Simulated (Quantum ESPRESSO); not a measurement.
## Cr: equation of state with PBEsol

Cr:

```
CELL_PARAMETERS angstrom
-1.48445 1.48445 1.48445
1.48445 -1.48445 1.48445
1.48445 1.48445 -1.48445
ATOMIC_POSITIONS crystal
Cr 0.00000 0.00000 0.00000
```

```yaml
Program: Quantum ESPRESSO 7.5
Task: equation of state
Functional: PBEsol
Potentials_or_basis: GBRV 1.5 PBEsol
Cutoff: 612 eV
Density_cutoff: 4898 eV
k_mesh: 12 × 12 × 12
Occupations: fermi-dirac, width 0.05 eV
Spin: collinear spin, ferromagnetic start
Starting_moments: "[3.0] μB"
```

```yaml
Equilibrium_volume: "11.14 Å³/atom (rough: see the caveat)"
Bulk_modulus: 286 GPa (rough)
```

Energy against volume, from the lowest point:
```csv
volume (Å³/atom),energy (meV/atom)
12.299,0.00
12.561,40.17
12.823,85.81
13.084,136.26
13.346,190.94
13.608,249.31
13.870,310.90
```

All runs of the series together: 96 s on 2 threads of Arm Neoverse V2 (shared host).

Caveat: the minimum lies near or beyond the end of the volumes run.
